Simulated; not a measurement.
Runs of the program on YN. The structure is cubic, space group F-43m (No. 216). The conventional cell has a = 5.296 Å, b = 5.296 Å, c = 5.296 Å, α = 90.00°, β = 90.00°, γ = 90.00°. Y (site symmetry -43m) is surrounded by 4 N at 2.29 Å. N (site symmetry -43m) is surrounded by 4 Y at 2.29 Å. The cell comes from a database or a generator and needn't be the stable form of this composition.

```tsv
task	level	potentials or basis	k mesh	cutoff (eV)	basis error allowed	gap on the mesh (eV)	pressure (GPa)
single point	PBE0	all-electron PAW datasets made for the crystal	6 × 6 × 6	310	-	(b)	-
single point	HSE06	all-electron PAW datasets made for the crystal	6 × 6 × 6	310	-	3.02	-
band structure	LDA	all-electron LAPW, scalar-relativistic	9 × 9 × 9	274	0.001 eV/atom	(a)	-7.1
band structure	PBEsol	all-electron LAPW, scalar-relativistic	9 × 9 × 9	274	0.001 eV/atom	2.00	-4.4
```

Alike in all rows: no spin polarisation; cell as given; smearing fermi-dirac 0.05 eV.

Task: Estimate the missing entries.

Result: (a) 2.02; (b) 3.70.

A k mesh can miss the band edges, and the runs leave out spin-orbit coupling on Y.

Not every run made on this cell is shown here.

Wall-clock times with 2 atoms in the input: PBEsol band structure, 9.1 s; LDA band structure, 9.6 s; PBE0 single point, 3.3 min; HSE06 single point, 3.6 min. They ran on one thread of Arm Neoverse V1 or Intel Xeon 6975P-C (Granite Rapids). Each time covers all that its run computed. The hosts were shared with other jobs. The program was a development build.
